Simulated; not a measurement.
**Ba2SiO4: Field gradients at the nuclei**

The cell is a Materials Project structure (computed, not necessarily an observed phase), atoms as given.

```
CELL_PARAMETERS angstrom
7.55941 0.00000 0.00000
0.00000 5.82782 0.00000
0.00000 0.00000 10.28391
ATOMIC_POSITIONS crystal
Ba 0.49188 0.25000 0.80635
Ba 0.50812 0.75000 0.19365
Ba 0.99188 0.25000 0.69365
Ba 0.00812 0.75000 0.30635
Ba 0.66022 0.25000 0.41488
Ba 0.33978 0.75000 0.58512
Ba 0.16022 0.25000 0.08512
Ba 0.83978 0.75000 0.91488
Si 0.72835 0.25000 0.08006
Si 0.27165 0.75000 0.91994
Si 0.22835 0.25000 0.41994
Si 0.77165 0.75000 0.58006
O 0.19350 0.98015 0.84907
O 0.80650 0.48015 0.15093
O 0.69350 0.51985 0.65093
O 0.30650 0.01985 0.34907
O 0.80650 0.01985 0.15093
O 0.19350 0.51985 0.84907
O 0.30650 0.48015 0.34907
O 0.69350 0.98015 0.65093
O 0.80727 0.25000 0.93035
O 0.19273 0.75000 0.06965
O 0.30727 0.25000 0.56965
O 0.69273 0.75000 0.43035
O 0.98735 0.75000 0.58385
O 0.01265 0.25000 0.41615
O 0.48735 0.75000 0.91615
O 0.51265 0.25000 0.08385
```

Atoms are numbered from 1 in the order listed; like atoms form one site, named after its first atom.

Level of theory: DFT, r2SCAN, plane waves and PAW, scalar-relativistic, 500 eV cutoff, Γ-centred 3×4×2 k-points, Fermi–Dirac smearing 0.02 eV.

C_Q = eQV_zz/h, which is 24.18 MHz for Q = 1 b and V_zz = 10²¹ V/m²; η = (V_xx − V_yy)/V_zz. Directions are in the Cartesian axes of the cell vectors above, for the atom listed; none is given where the gradient is under 0.02 or η is above 0.95.

Q: Give the quadrupolar parameters of the distinct sites.

A: 

```csv
site,first atom,first shell,V_zz (10²¹ V/m²),η,"direction of V_zz (x, y, z)"
Ba1,1,9 O at 2.70–3.13 Å,-8.90,0.97,–
Ba5,5,10 O at 2.66–3.22 Å; also 1 O at 3.58 Å,6.19,0.82,0.14 0.00 0.99
Si,9,4 O at 1.63–1.65 Å,0.91,0.74,0.02 0.00 1.00
O13,13,1 Si at 1.64 Å; also 5 Ba at 2.71–3.22 Å,2.82,0.31,-0.44 0.82 -0.37
O21,21,1 Si at 1.65 Å; also 5 Ba at 2.70–3.11 Å,3.33,0.23,-0.49 0.00 0.87
O25,25,1 Si at 1.63 Å; also 4 Ba at 2.66–3.13 Å,3.40,0.13,1.00 0.00 0.01
```

At O13, O21 and O25 V_zz points along its bond to Si (within 9°) in each case.

Without spin–orbit coupling (the program notes it for Ba) the gradients can shift by some per cent, and by up to a factor of two, as the program warns. Where η is near 1 the sign of V_zz means little.

The run behind this (28 atoms in its input) needed 3.1 min (wall time) on one thread of Arm Neoverse V1. Launch command: `dft run input.yaml --threads 1 --pin off --max-ram 2560MiB --backend cpu --events-out ev --progress --plain --runs-dir out`. The host was shared, and the program was a development build.
